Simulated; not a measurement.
Molecular dynamics of Ba₂LaSbO₆

Computed with an electronic-structure code (plane waves, PAW, 420 eV cutoff): PBE, scalar-relativistic, no spin polarisation, 3×3×3 k-mesh, Gaussian smearing of 0.05 eV; PAW files: the program's generated set soft_2.

The chain of runs began from a structure of the Materials Project database, expanded in volume; all values here are this work's own. Such entries can be computed or ordered models and not known phases.

A 1×1×1 supercell of the relaxed crystal (10 atoms) starts from its ideal positions with Maxwell–Boltzmann velocities for 150 K; NVE (no thermostat), time step 3.0 fs.

```xyz
10
Lattice="3.092 1.785 4.985 -3.092 1.785 4.985 0.000 -3.571 4.985" Properties=species:S:1:pos:R:3 pbc="T T T"
Ba    0.000    0.000    3.772
Ba    0.000    0.000   11.182
La    0.000    3.571    9.969
O    -1.245   -1.097    8.644
O    -1.573    0.529    6.310
O    -0.328    1.627    8.644
O     0.328   -1.627    6.310
O     1.573   -0.529    8.644
O     1.245    1.097    6.310
Sb    0.000    0.000    7.477
```

How do temperature, potential energy and pressure develop over the first steps?

Kinetic energy flows into the lattice: the temperature goes from 150 K to a minimum of 44 K at 84 fs and stands at 56 K after 90 fs, with the potential energy 11 meV/atom over the start. All atoms start at the bottom of their wells, so equipartition hands about half of the kinetic energy to the potential: the mean over the second half of the steps is 59 K against 75 K for an even split. The run is far too short for thermal averages. The temperature counts 3N − 3 degrees of freedom, and the pressure holds the kinetic part.

```tsv
t (fs)	T (K)	E_pot − E_pot(0) (meV/atom)	P (GPa)	rms shift (Å)	drift of the conserved energy (meV/atom)
0.0	150	0.0	0.14	0.000	0.00
3.0	145	0.6	0.08	0.012	0.01
6.0	133	2.1	0.05	0.023	0.04
9.0	116	4.1	0.06	0.033	0.08
12.0	100	6.0	0.09	0.043	0.11
15.0	88	7.4	0.14	0.051	0.12
18.0	81	8.1	0.20	0.057	0.11
21.0	80	8.3	0.26	0.063	0.09
24.0	80	8.2	0.33	0.068	0.07
27.0	80	8.2	0.41	0.073	0.05
30.0	77	8.6	0.49	0.077	0.05
33.0	71	9.2	0.56	0.081	0.06
36.0	65	10.0	0.61	0.084	0.08
39.0	59	10.6	0.64	0.087	0.09
42.0	56	11.0	0.63	0.089	0.09
45.0	56	11.1	0.59	0.091	0.08
48.0	56	11.0	0.52	0.092	0.07
51.0	57	10.9	0.45	0.093	0.07
54.0	57	10.8	0.37	0.093	0.07
57.0	58	10.8	0.32	0.093	0.08
60.0	60	10.5	0.28	0.092	0.09
63.0	64	10.1	0.28	0.091	0.08
66.0	69	9.5	0.31	0.090	0.06
69.0	72	9.1	0.38	0.090	0.04
72.0	71	9.2	0.48	0.089	0.03
75.0	66	9.9	0.60	0.090	0.04
78.0	57	10.9	0.72	0.090	0.07
81.0	48	11.9	0.81	0.091	0.10
84.0	44	12.4	0.86	0.091	0.12
87.0	47	12.1	0.84	0.092	0.12
90.0	56	11.1	0.77	0.092	0.09
```

At t = 75.0 fs the atoms stand as follows. Give the forces (eV/Å).
```xyz
10
Lattice="3.092 1.785 4.985 -3.092 1.785 4.985 0.000 -3.571 4.985" Properties=species:S:1:pos:R:3 pbc="T T T"
Ba    0.077   -0.031    3.831
Ba    0.044    0.038   11.154
La   -0.023    3.590    9.953
O    -1.347   -1.127    8.535
O    -1.622    0.564    6.346
O    -0.362    1.578    8.695
O     0.322   -1.634    6.267
O     1.475   -0.621    8.673
O     1.221    1.045    6.346
Sb   -0.069   -0.005    7.461
```

```tsv
atom	Fx	Fy	Fz
Ba1	-0.39	0.14	-0.27
Ba2	-0.23	-0.15	0.12
La3	-0.04	-0.23	0.12
O4	-0.04	-0.13	0.20
O5	-0.07	0.07	-0.33
O6	0.03	-0.02	0.02
O7	-0.21	0.29	0.04
O8	-0.14	0.16	-0.06
O9	0.14	0.29	-0.26
Sb10	0.94	-0.40	0.41
```

For elements this heavy, spin–orbit coupling would shift levels and gaps; it isn't included here.

The run behind this (10 atoms in its input) took 1.9 min (wall time) on 8 threads (processor not recorded). The command was `dft run input.yaml --threads 8 --pin off --max-ram 12288MiB --backend cpu --events-out ev --progress --plain --runs-dir out`. The program was a development build.
